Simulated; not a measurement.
A crystal relaxed with r2SCAN in a PAW code has space group R-3:H (No. 148) and a = 7.874 Å, c = 7.996 Å.

```csv
atom,site,x,y,z
Cs,3b,0.0000,0.0000,0.5000
Xx,3a,0.0000,0.0000,0.0000
F,18f,0.5474,0.8292,0.5288
```

The r2SCAN gap is direct at L: 4.33 eV. HSE06 gives a direct gap of 5.26 eV at L. With PBE the gap is 4.10 eV and direct, at L. Meshes: r2SCAN 6×6×6, HSE06 4×4×4, PBE 6×6×6. r2SCAN's ε∞ is 2.4 along all three axes, to this precision.

**Question.** Which element is Xx?
A. Br
B. I
C. Cl
D. H

**Answer.** A. Xx is Br: an 8-atom cell of CsBrF6 started from a crystallographic database. Around Cs lie 12 F at 3.13–3.27 Å; around Br lie 6 F at 1.88 Å; around F lie 1 Br at 1.88 Å and 2 Cs at 3.13–3.27 Å.

No spin polarisation and no zero-point or thermal motion.

Spin-orbit coupling is left out.

The meshes of the hybrids are coarse, so their gaps aren't converged to the digits shown.

Cost: 8 timed runs behind this (inputs of 8 atoms) needed 6.6 s to 3.1 min of wall time each (median 49 s), on 4 threads of Intel Xeon Platinum 8259CL (Skylake/Cascade Lake). The hosts were shared, so the times are rough. The program was a development build.
